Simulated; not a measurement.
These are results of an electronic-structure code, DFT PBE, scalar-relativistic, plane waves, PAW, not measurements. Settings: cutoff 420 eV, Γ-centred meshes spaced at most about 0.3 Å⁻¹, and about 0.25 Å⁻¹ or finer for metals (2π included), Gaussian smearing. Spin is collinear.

Each guess is relaxed in cell and atoms at zero pressure, on a coarse mesh first where it starts far from rest and then on a converged one. The steps can't lower the symmetry of the start, but it can rise. Energies are static (0 K, no zero-point motion).

Two unrelaxed guesses for Al3FeSi2:

A. (collinear spin from parallel moments)

```cif
data_structure
_symmetry_space_group_name_H-M 'P-6m2'
_symmetry_Int_Tables_number 187
_cell_length_a 3.5665
_cell_length_b 3.5665
_cell_length_c 7.6637
_cell_angle_alpha 90.000
_cell_angle_beta 90.000
_cell_angle_gamma 120.000
_cell_volume 84.42
loop_
_atom_site_label
_atom_site_type_symbol
_atom_site_symmetry_multiplicity
_atom_site_Wyckoff_symbol
_atom_site_fract_x
_atom_site_fract_y
_atom_site_fract_z
_atom_site_occupancy
Al1 Al 2 h 0.33333 0.66667 0.75886 1
Al2 Al 1 d 0.33333 0.66667 0.50000 1
Fe1 Fe 1 a 0.00000 0.00000 0.00000 1
Si1 Si 1 c 0.33333 0.66667 0.00000 1
Si2 Si 1 e 0.66667 0.33333 0.00000 1
```

B. (collinear spin from parallel moments)

```cif
data_structure
_symmetry_space_group_name_H-M 'P6/mmm'
_symmetry_Int_Tables_number 191
_cell_length_a 5.4079
_cell_length_b 5.4079
_cell_length_c 3.5469
_cell_angle_alpha 90.000
_cell_angle_beta 90.000
_cell_angle_gamma 120.000
_cell_volume 89.83
loop_
_atom_site_label
_atom_site_type_symbol
_atom_site_symmetry_multiplicity
_atom_site_Wyckoff_symbol
_atom_site_fract_x
_atom_site_fract_y
_atom_site_fract_z
_atom_site_occupancy
Al1 Al 3 g 0.50000 0.00000 0.50000 1
Fe1 Fe 1 b 0.00000 0.00000 0.50000 1
Si1 Si 2 d 0.33333 0.66667 0.50000 1
```

Problem. Where do they end, and which end is lower?

Solution. A ends lower, by 0.41 eV/atom. A: P-6m2 at 14.1 Å³/atom → P-6m2 at 23.4 Å³/atom; B: P6/mmm at 15.0 Å³/atom → P6/mmm at 27.1 Å³/atom. Counting Si atoms around Al and Fe (those within 1.25 times the shortest such distance or 1.15 times the sum of covalent radii, 1.27 where that leaves under three; a plus sign parts nearer from farther groups; the shortest distance is added where it exceeds 1.18 times the sum of covalent radii; a slash parts the counts of unlike sites), the end of A has Al 1/2+6 from 5.1 Å, Fe 6 and the end of B has Al 2, Fe 6+12 from 4.9 Å. The end of A holds Si–Si nets (shortest 2.31 Å); in the end of B the shortest Si–Si distance is 2.64 Å, near bonding range too. End of A. Conventional cell: a = 4.003 Å, c = 10.113 Å. Al on a site of symmetry 3m has 1 Si at 2.47 Å and 1 Al at 2.59 Å; Si on its first site is surrounded by 3 Fe at 2.31 Å, 3 Si at 2.31 Å and 2 Al at 2.47 Å; Fe has 6 Si at 2.31 Å and 6 Al at 3.38 Å; 2 more sites not described. End of B. Conventional cell: a = 8.441 Å, c = 2.639 Å. Al is surrounded by 2 Si at 2.44 Å and 2 Al at 2.64 Å; around Si lie 3 Al at 2.44 Å and 2 Si at 2.64 Å; Fe has 2 Fe at 2.64 Å.

Ends held by symmetry can be saddle points. Neither end is the lowest form computed: that has space group I4cm (No. 108), is reached from a Materials Project cell and lies 0.95 eV/atom below the better end. Even the lowest of the cells shown lies +0.72 eV/atom against the elements. The magnetic state reached may not be the lowest. Some candidate types were left out of the draw beforehand, so a known form may be missing.
